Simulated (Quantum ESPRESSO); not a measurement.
# ThTe under changes of volume

One of the cells (28.833 Å³/atom); the others are scaled copies at fixed shape and fractional positions:

```
CELL_PARAMETERS angstrom
3.86342 0.00000 0.00000
0.00000 3.86342 0.00000
0.00000 0.00000 3.86342
ATOMIC_POSITIONS crystal
Th 0.50000 0.50000 0.50000
Te 0.00000 0.00000 0.00000
```

```yaml
Program: Quantum ESPRESSO 7.5
Functional: PBE
Potentials_or_basis: unnamed-code NC SR PBE actinides with PseudoDojo
Cutoff: 1116 eV
Density_cutoff: 4463 eV
k_mesh: 7 × 7 × 7
Occupations: fermi-dirac, width 0.05 eV
Spin: no spin polarisation
```

```tsv
volume (Å³/atom)	energy over the lowest point (meV/atom)	pressure (GPa)
27.137	?	?
27.702	9.61	3.2
28.267	1.66	1.3
28.833	0.00	-0.4
29.398	4.02	-1.9
29.963	13.14	-3.3
```

What does the run at 27.137 Å³/atom give?

Energy over the lowest point 24.58 meV/atom; pressure 5.3 GPa.

Worked out: A Birch-Murnaghan fit of order 3 (a polynomial in V^(-2/3)) to the other rows has its minimum at 28.71 Å³/atom with B0 = V·E''(V) = 83 GPa and B' = 4.3. It gives 24.55 meV/atom at 27.137 Å³/atom, against the run's 24.58, and -dE/dV = 5.3 GPa, against 5.3.

Energies are extrapolated to zero smearing.

Time and hardware: 6 timed runs behind this (PBE single point; inputs of 2 atoms) took 51 to 56 s of wall time each (median 55 s), on 2 threads of Arm Neoverse V2. Launch command: `OMP_NUM_THREADS=2 pw.x -in pw.in > pw.out`. The hosts were shared with other jobs.
